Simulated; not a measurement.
HfIr₃: hydrostatic pressure series

Method: DFT PBEsol, scalar-relativistic, plane waves, PAW. Settings: 420 eV cutoff, 12×12×12 k-mesh, Gaussian smearing of 0.10 eV, no spin polarisation.

Starting point, cell and atoms relaxed:

```
Hf Ir
1.0
     3.92368    0.00000    0.00000
     0.00000    3.92368    0.00000
     0.00000    0.00000    3.92368
Hf Ir
1 3
Cartesian
  0.0000 0.0000 0.0000
  0.0000 1.9618 1.9618
  1.9618 0.0000 1.9618
  1.9618 1.9618 0.0000
```

Cell and atoms are relaxed at each pressure within the symmetry of the start, at zero temperature, so transitions that lower the symmetry aren't seen. The k-mesh given is that at zero pressure and may differ at others. a, b and c are the lengths of the cell vectors above. ΔH is E + PV over the energy at zero pressure.

Spin–orbit coupling is left out, which can shift energies with elements as heavy as these.

| P (GPa) | V (Å³/atom) | V/V0 | a (Å) | b (Å) | c (Å) | ΔH (eV/atom) |
| --- | --- | --- | --- | --- | --- | --- |
| -3 | 15.25 | 1.010 | 3.937 | 3.937 | 3.937 | -0.284 |
| 0 | 15.10 | 1.000 | 3.924 | 3.924 | 3.924 | 0.000 |
| 3 | 14.96 | 0.990 | 3.911 | 3.911 | 3.911 | 0.281 |
| 8 | 14.73 | 0.976 | 3.892 | 3.892 | 3.892 | 0.745 |
| 15 | 14.45 | 0.957 | 3.866 | 3.866 | 3.866 | 1.382 |
| 30 | 13.93 | 0.922 | 3.819 | 3.819 | 3.819 | 2.709 |
| 60 | 13.12 | 0.869 | 3.744 | 3.744 | 3.744 | 5.237 |

Cost: 7 of the runs behind this (inputs of 4 atoms) took 41 to 60 s of wall time each (median 43 s), on one thread of Arm Neoverse V2. Of these: PBEsol cell relaxation, 50 s. Launch command: `dft run input.yaml --threads 1 --pin off --max-ram 2560MiB --backend cpu --events-out ev --progress --plain --runs-dir out`. The hosts were shared, so the times are rough. The program was a development build.
